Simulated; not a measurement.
The system is SbAs.

```xyz
2
Lattice="2.0327 1.1736 3.7166 -2.0327 1.1736 3.7166 0.0000 -2.3472 3.7166" Properties=species:S:1:pos:R:3 pbc="T T T"
Sb    0.0000    0.0000    8.5954
As    0.0000    0.0000    2.5544
```

The cell is a database's computed one.

- Program: an electronic-structure code
- Task: relaxation of cell and atoms
- Functional: PBEsol
- Dispersion: D3(BJ)
- Potentials or basis: built-in PAW
- Cutoff: 420 eV (not typed: the program's choice for these potentials)
- k mesh: 8 × 8 × 8
- Occupations: fermi-dirac, width 0.05 eV
- Spin: no spin polarisation

At the start: volume 26.60 Å³/atom.

Where does the relaxation end?

It ends after 7 steps and the volume is 23.72 Å³/atom (-10.8 %); space group R3m (No. 160, to 0.05 Å).

Step by step:
```csv
step,energy change (eV),largest force (eV/Å),volume (Å³)
1,0.0000,0.0957,53.20
2,-0.0866,0.0687,47.03
3,-0.0990,0.0572,47.50
4,-0.1014,0.0009,47.55
5,-0.1019,0.0188,47.53
6,-0.1024,0.0003,47.44
7,-0.1013,0.0001,47.44
```

Final structure:
```yaml
crystal:
  lattice:
    - [2.00570, 1.15799, 3.40418]
    - [-2.00570, 1.15799, 3.40418]
    - [0.00000, -2.31598, 3.40418]
  atoms:
    - { symbol: Sb, position: [0.76388, 0.76388, 0.76388] }
    - { symbol: As, position: [0.23613, 0.23613, 0.23613] }
```

Caveat: the plane-wave basis is chosen anew once the cell has moved, so the energies of steps on either side of that aren't comparable; the PAW data sets come from PBE, with cores solved anew for the run's functional, which leaves a small shift of forces and pressure.

Time and hardware: the PBEsol+D3(BJ) cell relaxation behind this (2 atoms in its input) needed 58 s of wall time on 2 threads of Intel Xeon at 2.5 GHz (Skylake/Cascade Lake), with a peak memory of 0.44 GiB. Command: `dft run input.yaml --threads 2 --pin off --max-ram 5632MiB --backend cpu --events-out ev --progress --plain --runs-dir out`. The host was shared with other jobs. The program was a development build.
